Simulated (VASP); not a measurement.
Here is a VASP 6.6.1 calculation.

The input INCAR:

```
SYSTEM = YN
PREC = Accurate
ENCUT = 520
EDIFF = 1E-6
ISMEAR = 0
SIGMA = 0.03
LREAL = .FALSE.
LASPH = .TRUE.
NELM = 100
ALGO = Normal
ISIF = 2
LWAVE = .FALSE.
LCHARG = .TRUE.
GGA = CA
LELF = .TRUE.
LVHAR = .TRUE.
NBANDS = 15
```

Contents of KPOINTS:

```
regular mesh
0
G
  12 12 12
  0 0 0
```

File POSCAR:

```
YN
1.0
    0.0000000000      2.6335800000      2.3409600000
    2.6335800000      0.0000000000      2.3409600000
    2.6335800000      2.6335800000      0.0000000000
Y N
1 1
Direct
    0.0000000000      0.0000000000      0.0000000000
    0.5000000000      0.5000000000      0.5000000000
```

Potentials or basis: VASP PAW LDA potentials, release 64 (Y_sv, N).

Launch:

```console
$ cat potpaw_LDA.64/Y_sv/POTCAR potpaw_LDA.64/N/POTCAR > POTCAR
$ mpirun -np 1 vasp_std > vasp.out
```

Problem. Predict the pressure.

Solution. -15.6 GPa.

Problem. Predict the band gap on the k mesh.

Solution. None (metal or under the smearing width).

Stress tensor (GPa, compression positive):
```
-22.09   0.00   0.00
  0.00 -22.09   0.00
  0.00   0.00  -2.68
```

Caveat: so large a pressure means that the cell lies far from this level's equilibrium, or that cutoff or potentials fall short.

Time and hardware: the LDA single point behind this (2 atoms in its input) took 75 s of wall time on one MPI rank of Intel Xeon Platinum 8488C (Sapphire Rapids). The host was shared with other jobs.
